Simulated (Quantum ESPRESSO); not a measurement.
Runs of Quantum ESPRESSO 7.5 on TiSeS. The cell holds a slab with vacuum, 6 atoms: a = 3.488 Å, b = 3.488 Å, c = 24.102 Å, α = 90.00°, β = 90.00°, γ = 120.00°. 

```tsv
level	form of the LDA correlation	gap on the mesh (eV)	largest force (eV/Å)	work function (eV)
PBEsol	-	none	0.23	5.44
AM05	-	none	(a)	5.35
LDA	PZ81	none	(b)	5.61
RPBE	-	none	0.47	5.32
BLYP	-	none	0.55	5.17
WC	-	none	0.23	(c)
revPBE	-	none	0.43	5.32
```

Alike in all rows: task work function; potentials or basis SG15 PBE 1.2; no spin polarisation; cell as given; k mesh 9 × 9 × 1; cutoff (eV) 952; smearing fermi-dirac 0.05 eV.

Q: Estimate the missing entries.

A: (a) 0.22; (b) 0.31; (c) 5.43.

Caveats: the potentials were made for another functional, which shifts forces and pressure.

A k mesh can miss the band edges, and the runs leave out spin-orbit coupling on Se.

A gap of «none» marks a metal or a gap under the smearing width.

Runs at the PBE level aren't shown here.

Time and hardware: 7 timed runs behind this needed 6.1 to 6.8 min of wall time each (median 6.3 min), on 2 MPI ranks of Arm Neoverse V2. The hosts were shared with other jobs, which can slow a run.
